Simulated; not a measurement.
Runs of the program on Co. The structure is hexagonal, space group P6_3/mmc (No. 194). The conventional cell has a = 2.472 Å, b = 2.472 Å, c = 4.021 Å, α = 90.00°, β = 90.00°, γ = 120.00°. Around Co (site symmetry -6m2) lie 12 Co at 2.47 Å.

| level | pressure (GPa) | moment (μB) |
| --- | --- | --- |
| PBEsol | -5.8 | 3.20 |
| r2SCAN | 0.3 | (c) |
| PBE | 4.6 | (a) |
| LDA | -14.8 | (b) |

Alike in all rows: task band structure; potentials or basis all-electron LAPW, scalar-relativistic; spin collinear, ferromagnetic start; cell as given; k mesh 12 × 12 × 7; cutoff (eV) 315; smearing fermi-dirac 0.05 eV; basis error allowed 0.001 eV/atom.

Question: Fill in the values left out.

Answer: (a) 3.21; (b) 3.09; (c) 3.56.

Cost: 4 timed runs behind this (inputs of 2 atoms) needed 19 to 34 s of wall time each, on 2 threads of Arm Neoverse V2. The hosts were shared, so the times are rough. The program was a development build.
